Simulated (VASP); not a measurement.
A run of VASP 6.6.1 is set up as follows.

Contents of INCAR:

```
PREC     = Accurate       # precision mode
ENCUT    = 520            # plane-wave cutoff, eV
EDIFF    = 1E-7           # SCF threshold, eV
ISMEAR   = -1             # smearing method
SIGMA    = 0.05           # smearing width, eV
LREAL    = F              # projectors in reciprocal space
LASPH    = T              # aspherical terms in the spheres
NELM     = 100            # most SCF steps
ALGO     = Normal         # electronic algorithm
ISIF     = 2              # what is computed and relaxed
LWAVE    = F              # write WAVECAR
LCHARG   = F              # write CHGCAR
LNONCOLLINEAR= T              # non-collinear magnetism
MAGMOM   = 0 0 0 0 0 0 0 0 0 # initial moments
LORBIT   = 11             # projections on sites
LSORBIT  = T              # spin-orbit coupling
GGA_COMPAT= F            
METAGGA  = R2SCAN         # meta-GGA
LMIXTAU  = T
```

File KPOINTS:

```
Automatic mesh
0
Gamma
  5 5 5
```

POSCAR

```
BaO2
1.0
   -1.9008000000      1.9008000000      3.3893000000
    1.9008000000     -1.9008000000      3.3893000000
    1.9008000000      1.9008000000     -3.3893000000
Ba O
1 2
Direct
    0.0000000000      0.0000000000      0.0000000000
    0.6093000000      0.6093000000      0.0000000000
    0.3907000000      0.3907000000      0.0000000000
```

File KPOINTS_OPT:

```
path GXYSGZS1NPY1Z,XP
10
line-mode
reciprocal
 0.0000000000  0.0000000000  0.0000000000  G
 0.0000000000  0.0000000000  0.5000000000  X

 0.0000000000  0.0000000000  0.5000000000  X
-0.1572616499  0.1572616499  0.5000000000  Y

-0.1572616499  0.1572616499  0.5000000000  Y
-0.3286308249  0.3286308249  0.3286308249  S

-0.3286308249  0.3286308249  0.3286308249  S
 0.0000000000  0.0000000000  0.0000000000  G

 0.0000000000  0.0000000000  0.0000000000  G
 0.5000000000  0.5000000000 -0.5000000000  Z

 0.5000000000  0.5000000000 -0.5000000000  Z
 0.3286308249  0.6713691751 -0.3286308249  S1

 0.3286308249  0.6713691751 -0.3286308249  S1
 0.0000000000  0.5000000000  0.0000000000  N

 0.0000000000  0.5000000000  0.0000000000  N
 0.2500000000  0.2500000000  0.2500000000  P

 0.2500000000  0.2500000000  0.2500000000  P
 0.5000000000  0.5000000000 -0.1572616499  Y1

 0.5000000000  0.5000000000 -0.1572616499  Y1
 0.5000000000  0.5000000000 -0.5000000000  Z

 0.0000000000  0.0000000000  0.5000000000  X
 0.2500000000  0.2500000000  0.2500000000  P
```

Potentials or basis: VASP PAW PBE potentials, release 64 (Ba_sv, O).

Launch:

```sh
$ cat potpaw_PBE.64/Ba_sv/POTCAR potpaw_PBE.64/O/POTCAR > POTCAR
$ mpirun -np 1 vasp_ncl > vasp.out
```

Task: What does it give for the pressure?

Result: 3.3 GPa.

Task: Predict the largest force.

Result: 0.182 eV/Å.

Forces on the atoms (eV/Å):
```
Ba   0.000  0.000  0.000
O    0.000  0.000  0.182
O    0.000  0.000 -0.182
```

Caveat: the k mesh is coarse (spacing up to 0.47 Å⁻¹), so the values aren't converged; the PAW data sets were made with another functional, which shifts forces and pressure a little.

The r2SCAN band structure with spin-orbit coupling behind this (3 atoms in its input) took 17 min of wall time on one MPI rank of AMD EPYC 9R45 (Zen 5). The host was shared, so the time is rough.
